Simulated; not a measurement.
Here is a calculation.

Contents of input.yaml:

```yaml
crystal:
  lattice:
    - [2.606, 0.0, 0.0]
    - [0.0, 2.606, 0.0]
    - [0.0, 0.0, 2.606]
  atoms:
    - { symbol: Co, position: [0.5, 0.5, 0.5], spin: 3.5 }
    - { symbol: Be, position: [0.0, 0.0, 0.0] }
hamiltonian:
  xc: pbesol
  pseudopotentials: { kind: paw }
magnetization:
  spin_polarized: true
kpoints:
  mp_grid: { grid: [10, 10, 10] }
scf:
  occupations: { method: fermi_dirac, width: 0.05 }
output:
  forces: true
  stress: true
  eigenvalues: true
```

Potentials or basis: built-in PAW.

The run is started by

```console
$ dft run input.yaml --threads 2 --pin off --max-ram 5632MiB --backend cpu --events-out ev --progress --plain --runs-dir out
```

(1) Predict the band gap on the k mesh.

(2) Estimate the site moments.

Answers

(1) none (metal or under the smearing width).

(2) Co +0.47; Be -0.02 μB.

The PBEsol single point behind this (2 atoms in its input) took 1.9 s of wall time on 2 threads of Arm Neoverse V2, with a peak memory of 0.29 GiB. The host was shared with other jobs. The program was a development build.
